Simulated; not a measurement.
## BiO under changes of volume

One of the cells (21.630 Å³/atom); the others are scaled copies at fixed shape and fractional positions:

```xyz
2
Lattice="1.9999 1.1546 3.1223 -1.9999 1.1546 3.1223 0.0000 -2.3093 3.1223" Properties=species:S:1:pos:R:3 pbc="T T T"
Bi    0.0000    0.0000    0.0681
O     0.0000    0.0000    2.5078
```

The cell comes from a database or a generator and needn't be the stable form of this composition.

```yaml
Program: an electronic-structure code
Functional: PBE0
Potentials_or_basis: built-in PAW
Cutoff: "420 eV (not typed: the program's choice for these potentials)"
k_mesh: 4 × 4 × 4
Occupations: fermi-dirac, width 0.05 eV
Spin: no spin polarisation
```

| volume (Å³/atom) | energy over the lowest point (meV/atom) | pressure (GPa) | largest force (eV/Å) |
| --- | --- | --- | --- |
| 20.332 | 4.95 | 2.9 | 0.041 |
| 20.765 | 0.00 | 0.8 | 0.049 |
| 21.197 | ? | ? | ? |
| 21.630 | 5.56 | -2.7 | 0.063 |
| 22.063 | 15.04 | -4.2 | 0.069 |
| 22.495 | 28.27 | -5.6 | 0.075 |
| 22.928 | 44.95 | -6.8 | 0.081 |

Task: What does the run at 21.197 Å³/atom give?

Result: Energy over the lowest point 0.42 meV/atom; pressure -1.1 GPa; largest force 0.056 eV/Å.

Worked out: A Birch-Murnaghan fit of order 3 (a polynomial in V^(-2/3)) to the other rows has its minimum at 20.94 Å³/atom with B0 = V·E''(V) = 91 GPa and B' = 4.5 at fixed shape and positions, which overstates the stiffness. It gives 0.39 meV/atom at 21.197 Å³/atom, against the run's 0.42, and -dE/dV = -1.1 GPa, against -1.1.

Energies are extrapolated to zero smearing.

Caveats: all runs use coarse meshes; an odd number of electrons without spin polarisation forces a metal; a magnetic or distorted state may lie lower; the PAW data sets come from PBE, with cores solved anew for the run's functional, which leaves a small shift of forces and pressure; the thresholds are loose for stress.

Timing: 7 timed runs behind this (PBE0 single point; inputs of 2 atoms) took 29 to 33 s of wall time each (median 30 s), on 2 threads of Intel Xeon at 2.5 GHz (Skylake/Cascade Lake). Launch command: `dft run input.yaml --threads 2 --pin off --max-ram 5632MiB --backend cpu --events-out ev --progress --plain --runs-dir out`. The hosts were shared with other jobs. The program was a development build.
